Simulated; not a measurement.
**LaAs under changes of volume**

One of the cells (29.090 Å³/atom); the others are scaled copies at fixed shape and fractional positions:

```
La As
1.0
     0.00000    3.07550    3.07550
     3.07550    0.00000    3.07550
     3.07550    3.07550    0.00000
La As
1 1
Direct
  0.50000 0.50000 0.50000
  0.00000 0.00000 0.00000
```

* Program: an electronic-structure code
* Functional: PBE
* Potentials or basis: all-electron LAPW, scalar-relativistic
* Cutoff: 185 eV (chosen from the basis error)
* Basis error allowed: 0.0005 eV/atom
* k mesh: 8 × 8 × 8
* Occupations: fermi-dirac, width 0.05 eV
* Spin: no spin polarisation

```tsv
volume (Å³/atom)	energy over the lowest point (meV/atom)	pressure (GPa)
27.345	44.84	6.4
27.927	24.81	4.6
28.508	11.02	3.0
29.090	?	?
29.672	0.00	0.1
30.254	1.77	-1.1
30.836	7.78	-2.2
```

What does the run at 29.090 Å³/atom give?

Energy over the lowest point 2.92 meV/atom; pressure 1.5 GPa.

Worked out: A Birch-Murnaghan fit of order 3 (a polynomial in V^(-2/3)) to the other rows has its minimum at 29.74 Å³/atom with B0 = V·E''(V) = 65 GPa and B' = 3.9. It gives 2.93 meV/atom at 29.090 Å³/atom, against the run's 2.92, and -dE/dV = 1.5 GPa, against 1.5.

Energies are extrapolated to zero smearing.

Run times: 7 timed runs behind this (PBE single point; inputs of 2 atoms) needed 4.3 to 5.9 s of wall time each (median 5 s), on 2 threads of Intel Xeon Platinum 8488C (Sapphire Rapids). The hosts were shared, so the times are rough. The program was a development build.
